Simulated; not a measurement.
# HgBr: a fit and a missing row

HgBr, I4/mmm, a = 4.738 Å, c = 11.270 Å. The structure is a COD entry; whether it is the stable form wasn't checked. The program: r2SCAN, PAW, 500 eV, Γ-centred 8×8×8 mesh on 4 atoms, Gaussian smearing 0.02 eV; no spin polarisation. Shape and atoms are relaxed at each volume; pressure is positive in compression.

```
V (Å³/atom) P (GPa)
     29.728     1.19
     30.677     0.52
     31.625     0.01
     32.574    -0.39
     33.523        ?
```

Question: Take V0 = 31.625 Å³/atom, count pressures from its P0 = 0.01 GPa, fit the third-order Birch–Murnaghan form to the other rows, and predict the missing pressure.

Answer: With the Eulerian strain f = ½[(V0/V)^(2/3) − 1] and y = (P − P0)/[3f(1 + 2f)^(5/2)], the form is the line y = B0 + 1.5 B0 (B0′ − 4) f. Rows (f, y): 0.02105, 16.86; 0.01025, 15.76; -0.00976, 14.35. Means f = 0.007180, y = 15.657; Σ(Δf)² = 0.0004888, ΣΔfΔy = 0.03914; the slope is their ratio. y = 15.08 + 80.08 f GPa, so B0 = 15.1 GPa and B0′ = 4 + 2 × (80.08)/(3 × 15.08) = 7.54. At V = 33.523, f = -0.01906, y = 13.554 and P = -0.69 GPa. The run gave -0.69 GPa, the same to the digits shown. The form still works here, 33 % of the fitted range beyond its end.

Spin–orbit coupling is left out, which can shift energies with elements as heavy as these.

Cost: 5 runs of about 5.7 core-minutes in all, on Intel Xeon 6975P-C (Granite Rapids) (shared hosts).